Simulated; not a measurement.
# Property card for As2Se

Computed with DFT r2SCAN, scalar-relativistic, plane waves, PAW.

Cutoff 500 eV; k points 8×8×8 on the computed 6-atom cell (Γ-centred); Gaussian smearing, width 0.10 eV; no spin polarisation.

The structure is relaxed at this level of theory with its symmetry kept. Whether it is the stable form of this composition wasn't checked.

```cif
data_structure
_symmetry_space_group_name_H-M 'P 1'
_symmetry_Int_Tables_number 1
_cell_length_a 5.6190
_cell_length_b 5.6190
_cell_length_c 5.6190
_cell_angle_alpha 102.575
_cell_angle_beta 102.575
_cell_angle_gamma 124.372
_cell_volume 129.52
loop_
_atom_site_label
_atom_site_type_symbol
_atom_site_fract_x
_atom_site_fract_y
_atom_site_fract_z
_atom_site_occupancy
As1 As 0.87500 0.12500 0.75000 1
As2 As 0.37500 0.12500 0.25000 1
As3 As 0.87500 0.62500 0.75000 1
As4 As 0.87500 0.12500 0.25000 1
Se1 Se 0.50000 0.50000 0.00000 1
Se2 Se 0.25000 0.75000 0.50000 1
```

* Space group: I4_1/amd (No. 141)
* Volume per atom: 21.59 Å³
* Formation energy from the elements' standard states (uncorrected): +0.128 eV/atom
* Generalised Kohn–Sham band gap: none (metal)
* Density of states at the Fermi level: 1.62 states/eV per cell
* Löwdin character within 0.5 eV of the Fermi level: As 4p 64 %, Se 4p 21 %, As 4s 11 %
* Bulk modulus: 73 GPa
* Its pressure derivative: 4.2
* Bader charges (e): As (4 in the cell) 0.22, Se (2 in the cell) -0.44

Run times: 8 of the runs behind this (inputs of 2 to 6 atoms) took 20 s to 4.1 min of wall time each (median 2.8 min), on one thread of AMD EPYC 7R43 (Zen 3), where recorded. Of these: r2SCAN fixed-volume relaxation (4 runs), 2.7 to 3.1 min each; r2SCAN single point, 4.1 min; r2SCAN cell relaxation, 4.1 min. This isn't a like-for-like benchmark. Some hosts were shared, so the times are rough. The program was a development build.
